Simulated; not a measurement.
# Relaxing BaSi2

Method: DFT PBE, scalar-relativistic, plane waves, PAW. Run with 420 eV cutoff, 12×12×8 k-mesh, Gaussian smearing of 0.10 eV, no spin polarisation.

What was changed: biaxial strain in the a-b plane, c and atoms relaxed: +4.5 %.

Input:

```yaml
crystal:
  lattice:
    - [4.253614625, 0.0, 0.0]
    - [-2.1268073125, 3.6837383231, 0.0]
    - [0.0, 0.0, 5.1924951034]
  atoms:
    - { symbol: Ba, position: [0.0, 0.0, 0.0] }
    - { symbol: Si, position: [0.3333333333, 0.6666666667, 0.4394487422] }
    - { symbol: Si, position: [0.6666666667, 0.3333333333, 0.5605512578] }
basis:
  ecutwfc: 420
kpoints:
  mp_grid: { grid: [12, 12, 8] }
hamiltonian:
  xc: pbe
scf:
  occupations: { method: gaussian, width: 0.1 }
output:
  forces: true
  stress: true
  eigenvalues: true
relax:
  adjacent_minimum: "off"
  f_tol: 0.008
  max_steps: 40
  cell: { stress_tol: 0.05, fix: [a, b, gamma] }
```

F is the free energy. Steps run on the plane waves of an earlier cell, but the last one, and at times one on the way, on a freshly chosen basis, so a repeated geometry can differ a little in energy. The held parts of the cell keep their stress, so P needn't end at zero.

Steps:

| step | F − F(1) (eV) | largest force component (eV/Å) | V (Å³/atom) | P (GPa) |
| --- | --- | --- | --- | --- |
| 1 | 0.0000 | 0.042 | 27.121 | -2.88 |
| 2 | -0.0015 | 0.048 | 26.972 | -2.67 |
| 3 | -0.0043 | 0.011 | 26.709 | -2.32 |
| 4 | -0.0045 | 0.006 | 26.654 | -2.25 |
| 5 | -0.0046 | 0.003 | 26.595 | -2.18 |
| 6 | -0.0047 | 0.003 | 26.536 | -2.10 |
| 7 | -0.0049 | 0.002 | 26.423 | -1.95 |
| 8 | -0.0048 | 0.002 | 26.423 | -1.95 |

Relaxed structure:

```yaml
crystal:
  lattice:
    - [4.25361, 0.00000, 0.00000]
    - [-2.12681, 3.68374, 0.00000]
    - [0.00000, 0.00000, 5.05896]
  atoms:
    - { symbol: Ba, position: [0.00000, 0.00000, 0.00000] }
    - { symbol: Si, position: [0.33333, 0.66667, 0.46215] }
    - { symbol: Si, position: [0.66667, 0.33333, 0.53785] }
```

It takes space group P-3m1 (No. 164, trigonal). The conventional cell has a = 4.254 Å, b = 4.254 Å, c = 5.059 Å, α = 90.00°, β = 90.00°, γ = 120.00°. Ba (site symmetry -3m) is surrounded by 12 Si at 3.39 to 3.67 Å. Si (site symmetry 3m) has 3 Si at 2.49 Å as nearest neighbours.

The run converged. The run took roughly 90 core-seconds.